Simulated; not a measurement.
# How much do the gradients of RbSn2Br5 depend on the method?

Cell: a computed structure from the Materials Project (it need not be an observed phase), taken as it stands.

```cif
data_RbSn2Br5
_symmetry_space_group_name_H-M 'I4/mcm'
_symmetry_Int_Tables_number 140
_cell_length_a 8.4724
_cell_length_b 8.4724
_cell_length_c 15.0957
_cell_angle_alpha 90.000
_cell_angle_beta 90.000
_cell_angle_gamma 90.000
loop_
_atom_site_label
_atom_site_type_symbol
_atom_site_symmetry_multiplicity
_atom_site_Wyckoff_symbol
_atom_site_fract_x
_atom_site_fract_y
_atom_site_fract_z
Rb Rb 4 a 0.0000 0.0000 0.2500
Sn Sn 8 h 0.3185 0.1815 0.0000
Br7 Br 16 l 0.1631 0.3369 0.1328
Br14 Br 4 c 0.0000 0.0000 0.0000
```

One atom of each set is listed; the run and its k-mesh use a cell of 16 atoms with edges of 9.64, 9.64, 9.64 Å.

First run. Computed with an electronic-structure code: DFT, PBE, plane waves and PAW, scalar-relativistic, 420 eV cutoff, Γ-centred 5×5×5 k-points, Fermi–Dirac smearing 0.02 eV.

| site | V_zz (10²¹ V/m²) | η |
| --- | --- | --- |
| Rb | 0.35 | 0.00 |
| Sn | 14.23 | 0.52 |
| Br7 | 18.95 | 0.07 |
| Br14 | -21.7 | 0.00 |

Second run. The same atoms and settings, except that the functional is r2SCAN and the cutoff is 500 eV.

**Question.** Given the first result, estimate the second.

**Answer.** 

```csv
site,V_zz,η,change of V_zz
Rb,0.53,0.00,+0.18
Sn,14.73,0.60,+0.50
Br7,19.65,0.05,+0.70
Br14,-20.8,0.00,+0.93
```

The largest change of V_zz is on Br14, from -21.7 to -20.8. In per cent, |V_zz| changes by +4 on Sn, -4 to +4 on Br (all sites that start above 0.5). Isomer shifts (Sn against SnO₂, from the density at the nucleus and a line fitted to measured compounds for each functional; the lines scatter by about 0.1 mm/s, so smaller changes between functionals mean little): Sn 3.88 → 3.92 mm/s.

Without spin–orbit coupling (the program notes it for Rb and Sn) the gradients can shift by some per cent, and by up to a factor of two, as the program warns.
For the second run: With these PAW files V_zz is typically within 2 to 3 % of all-electron values, but misses above 10 % occur on Sn.

Cost: of two timed runs behind this (inputs of 16 atoms), the shorter took 1.8 min of wall time and the longer 3.6 min, on one thread of Arm Neoverse V1. Launch command: `dft run input.yaml --threads 1 --pin off --max-ram 2560MiB --backend cpu --events-out ev --progress --plain --runs-dir out`. The hosts were shared with other jobs. The program was a development build.
